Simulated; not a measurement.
The system is ThSi2.

```
CELL_PARAMETERS angstrom
3.98500 0.00000 0.00000
-1.99250 3.45111 0.00000
0.00000 0.00000 4.22000
ATOMIC_POSITIONS crystal
Th 0.00000 0.00000 0.00000
Si 0.66667 0.33333 0.50000
Si 0.33333 0.66667 0.50000
```

Base run:

* Program: an electronic-structure code
* Functional: LDA
* Potentials or basis: built-in PAW
* Cutoff: 420 eV (not typed: the program's choice for these potentials)
* k mesh: 8 × 8 × 6
* Occupations: fermi-dirac, width 0.05 eV
* Spin: no spin polarisation
* Hubbard terms: Th f U = 3 eV

Its results: band gap on the k mesh none (metal or under the smearing width); pressure 3.7 GPa.

**Question.** The run is repeated on the same cell with these changes: hubbard terms from Th f U = 3 eV to Th f U = 8 eV. What comes out?

**Answer.** Band gap on the k mesh none (metal or under the smearing width); pressure 7.7 GPa.

Caveats: the magnetic or orbital state may not be the lowest; spin-orbit coupling is left out, which moves the levels of the heavy elements; U without spin polarisation on a metal has little footing; the PAW data sets come from PBE, with cores solved anew for the run's functional, which leaves a small shift of forces and pressure; the U is typed as a test and isn't derived for this compound.

Of two timed runs behind this (LDA+U single point; inputs of 3 atoms), the shorter needed 2.1 s of wall time and the longer 2.9 s, on 2 threads of Arm Neoverse V2. Launch command: `dft run input.yaml --threads 2 --pin off --max-ram 5632MiB --backend cpu --events-out ev --progress --plain --runs-dir out`. The hosts were shared, so the times are rough. The program was a development build.
